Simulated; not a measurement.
# Dy on a Sr site in SrClF: two starts of the same cell

Level of theory: PBEsol+U (Dy 6 eV), collinear spin, scalar-relativistic; plane waves to 420 eV (PAW set soft_2), k-mesh 2×2×2.

The host crystal:

```
Sr Cl F
1.0
     4.08520    0.00000    0.00000
     0.00000    4.08520    0.00000
     0.00000    0.00000    6.91327
Sr Cl F
2 2 2
Direct
  0.00000 0.50000 0.79868
  0.50000 0.00000 0.20132
  0.50000 0.00000 0.64362
  0.00000 0.50000 0.35638
  0.50000 0.50000 0.00000
  0.00000 0.00000 0.00000
```

The dopant sits at (0.000, 0.500, 0.799) in fractions of that cell, in a supercell of 24 atoms (matrix rows [[0,-2,0],[2,0,0],[-1,1,1]]). It takes 1 of 8 such atoms, so the crystal is heavily doped. The two runs start Dy with different moments and its neighbours at different distances; then the atoms relax.

```tsv
start	starting moment on Dy (μB)	final moment along the start's (μB)	moment of the cell (μB)	4f electrons (Löwdin, with covalent weight)	nearest neighbours (Å)	gap on the mesh (eV)	carrier in a band of the host
first (2.40 to 2.46 Å to the neighbours)	4	3.94	4.00	10.0	4 F at 2.45	1.74	no
second (2.35 Å to the neighbours)	5	3.94	4.00	10.0	4 F at 2.46	1.73	no
```

Q: Which start ends lower?

A: The first start, by 0.04 eV for the cell. Both end with about the same moment, which matches Dy2+ (4f10), so they differ in the filling of the shell or in the atoms' places. A self-consistent run keeps the valence or shell filling that it falls into, so several starts are needed, and a third could lie lower still.

Caveats: open f or d shells may hold a state above the lowest; the supercell is small; one random start near the defect, so other minima are possible; a known weakness of the program can leave open 4f or 5f shells on a higher state.

Cost: 7 of the runs behind this took 2.9 to 88 s of wall time each (median 16 s), on 8 threads of Intel Xeon Platinum 8488C (Sapphire Rapids). For example: PBEsol single point (24 atoms), 2.9 s; PBEsol cell relaxation (6 atoms), 5.3 s; PBEsol phonon run, 16 s; PBEsol+U relaxation (3 runs, 24 atoms), 53 to 88 s each. The times give a sense of scale, and aren't a controlled comparison. The machines were shared, and the program was a development build.
